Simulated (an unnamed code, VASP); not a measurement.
**MnH2O2 (Pyrochroite) in VASP and in the unnamed code**

File run.py:

```python
from ase import Atoms
from ase.calculators.vasp import Vasp
from ase.dft.bandgap import bandgap

atoms = Atoms(
    ['Mn', 'O', 'O', 'H', 'H'],
    cell=[[3.25, 0.0, 0.0], [-1.625, 2.8145825623, 0.0], [0.0, 0.0, 4.48]],
    scaled_positions=[[0.0, 0.0, 0.0], [0.6666666667, 0.3333333333, 0.774], [0.3333333333, 0.6666666667, 0.226], [0.6666666667, 0.3333333333, 0.554], [0.3333333333, 0.6666666667, 0.446]],
    pbc=True,
)
atoms.set_initial_magnetic_moments([4.0, 0.0, 0.0, 0.0, 0.0])
calc = Vasp(
    directory='calc',
    xc='pbesol',
    pp='PBE',
    setups='recommended',
    pp_version='54',
    prec='Accurate',
    encut=520,
    ediff=1e-06,
    ismear=0,
    sigma=0.1,
    lreal=False,
    lasph=True,
    nelm=120,
    algo='Fast',
    isif=2,
    lwave=False,
    lcharg=False,
    ispin=2,
    lorbit=11,
    lmaxmix=4,
    kpts=[9, 9, 6],
    gamma=True,
    nbands=26,
)
atoms.calc = calc

print('energy (eV):', atoms.get_potential_energy())
print('free energy (eV):', atoms.get_potential_energy(force_consistent=True))
print('forces (eV/A):')
print(atoms.get_forces())
print('stress (eV/A^3, Voigt):', atoms.get_stress())
print('Fermi level (eV):', calc.get_fermi_level())
print('moment (muB):', atoms.get_magnetic_moment())
print('site moments (muB):', atoms.get_magnetic_moments())
gap, top, bottom = bandgap(calc)
print('band gap (eV):', gap, 'from (spin, k, band)', top, 'to', bottom)
```

The input input.yaml:

```yaml
crystal:
  lattice:
    - [3.25, 0.0, 0.0]
    - [-1.625, 2.8145825623, 0.0]
    - [0.0, 0.0, 4.48]
  atoms:
    - { symbol: Mn, position: [0.0, 0.0, 0.0], spin: 4.0 }
    - { symbol: O, position: [0.6666666667, 0.3333333333, 0.774] }
    - { symbol: O, position: [0.3333333333, 0.6666666667, 0.226] }
    - { symbol: H, position: [0.6666666667, 0.3333333333, 0.554] }
    - { symbol: H, position: [0.3333333333, 0.6666666667, 0.446] }
hamiltonian:
  xc: pbesol
  pseudopotentials: { kind: paw }
magnetization:
  spin_polarized: true
kpoints:
  mp_grid: { grid: [9, 9, 6] }
scf:
  occupations: { method: gaussian, width: 0.1 }
output:
  forces: true
  stress: true
  eigenvalues: true
```

Alike in both runs: task single point; functional PBEsol; k mesh 9 × 9 × 6; occupations gaussian, width 0.1 eV; collinear spin, ferromagnetic start.

```csv
,VASP,unnamed code
version,VASP 6.6.1,unnamed code
potentials or method,"VASP PAW PBE potentials, release 54 (Mn_pv, O, H)",unnamed-code PAW
plane-wave cutoff (eV),520,420
valence electrons in the cell,27,29
```

```csv
,VASP,unnamed code,unnamed code less VASP
gap on the k mesh at the Fermi level (eV),0.12,0.11,-0.009
least direct gap on the mesh (eV),0.30,0.29,-0.011
pressure (GPa),6.5,6.2,-0.30
largest component of the traceless stress (GPa),1.51,2.15,+0.642
rms of the force components (eV/Å),0.302,0.338,+0.0369
net moment per atom (μB),1.00,1.00,0.000
size of the moment on the site where the two differ most (μB),4.47,4.10,-0.374
```

Site moments also hang on the region over which each program counts them. Atom by atom the forces differ by 0.053 eV/Å (rms over components). The two sets of potentials don't hold the same shells in valence.

Caveats: a cell with one magnetic atom can't hold antiferromagnetic order, which such compounds often take; the PAW data sets were made with another functional, which shifts forces and pressure a little (VASP); an odd mesh through Γ misses points on the zone boundary, where band edges often lie (VASP); odd divisions of the mesh miss points on the zone boundary, where band edges often lie, so the gap on the mesh can be too wide (unnamed code); the pressure holds a Pulay correction of +0.8 GPa for the finite cutoff (unnamed code); the PAW data sets come from PBE, with cores solved anew for the run's functional, which leaves a small shift of forces and pressure (unnamed code).

Cost of the runs:

- unnamed code: 4.9 s of wall time on 2 threads of an Arm Neoverse V1, started by `dft run input.yaml --threads 2 --pin off --max-ram 5632MiB --backend cpu --events-out ev --progress --plain --runs-dir out`.

Each run was timed once on a shared host, so it is rough. A time includes anything else that the run computed. The unnamed code was a development build.
